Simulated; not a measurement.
## BaGaBO₃F₂ — ¹³⁵Ba NMR of the central transition

Cell: a Materials Project structure (computed, not necessarily an observed phase), atoms as given.

```xyz
16
Lattice="4.9478 0.0000 0.0000 -2.4739 4.2849 0.0000 0.0000 0.0000 9.8662" Properties=species:S:1:pos:R:3 pbc="T T T"
Ba    0.0000    0.0000    0.0000
Ba    0.0000    0.0000    4.9331
Ga    0.0000    2.8566    2.4666
Ga    2.4739    1.4283    7.3997
B     2.4739    1.4283    2.4666
B     0.0000    2.8566    7.3997
O     3.0815    2.6710    2.4666
O     3.2463    0.2808    2.4666
O     1.3800    2.9517    7.3997
O    -0.7724    4.0042    7.3997
O     1.0939    1.3332    2.4666
O    -0.6076    1.6140    7.3997
F     0.0000    2.8566    4.4620
F     2.4739    1.4283    9.3951
F     0.0000    2.8566    0.4711
F     2.4739    1.4283    5.4042
```

Atoms are numbered from 1 in the order listed; like atoms form one site, named after its first atom.

All values are calculated (DFT, PBE, plane waves and PAW, scalar-relativistic, 420 eV cutoff, Γ-centred 5×5×2 k-points, Fermi–Dirac smearing 0.02 eV), not measured.

¹³⁵Ba has I = 3/2 and Q = 153.0 mb (Pyykkö 2018); at 16.4 T its Larmor frequency is ν₀ = 69.8 MHz (from the bare nuclear moment; shielding lowers the observed one by a per cent or two). Only the quadrupole interaction is simulated: positions count from each site's isotropic chemical shift, and J coupling is left out, as are shift anisotropy and dipolar coupling, which fast spinning averages.

Simulated pattern of one Ba site (fast magic-angle spinning, Gaussian broadening 0.02 kHz):

| offset (kHz) | height |
| --- | --- |
| -0.4201 | 0 |
| -0.4077 | 2 |
| -0.3953 | 5 |
| -0.3829 | 6 |
| -0.3706 | 6 |
| -0.3582 | 6 |
| -0.3458 | 6 |
| -0.3335 | 6 |
| -0.3211 | 6 |
| -0.3087 | 7 |
| -0.2964 | 7 |
| -0.2840 | 7 |
| -0.2716 | 11 |
| -0.2592 | 43 |
| -0.2469 | 81 |
| -0.2345 | 68 |
| -0.2221 | 52 |
| -0.2098 | 46 |
| -0.1974 | 43 |
| -0.1850 | 41 |
| -0.1727 | 41 |
| -0.1603 | 40 |
| -0.1479 | 41 |
| -0.1356 | 42 |
| -0.1232 | 44 |
| -0.1108 | 48 |
| -0.0984 | 53 |
| -0.0861 | 64 |
| -0.0737 | 89 |
| -0.0613 | 100 |
| -0.0490 | 39 |
| -0.0366 | 3 |

(1) Which |C_Q| and η does the pattern imply?

Answers

(1) The pattern spans 0.346 kHz before broadening and its centre of gravity is at -0.162 kHz, which fixes P_Q; the places of the horns and steps fix η. That gives P_Q = 0.672 MHz, |C_Q| = 0.672 MHz and η = 0.00. The sign of C_Q can't be read from the pattern.

An axis of threefold or higher order runs through Ba, so V_zz lies along it and η is zero.

Without spin–orbit coupling (the program notes it for Ba) the gradients can shift by some per cent, and by up to a factor of two, as the program warns.

Timing: the run behind this (16 atoms in its input) needed 19 s of wall time on one thread of Arm Neoverse V1. Launch command: `dft run input.yaml --threads 1 --pin off --max-ram 2560MiB --backend cpu --events-out ev --progress --plain --runs-dir out`. The host was shared, and the program was a development build.
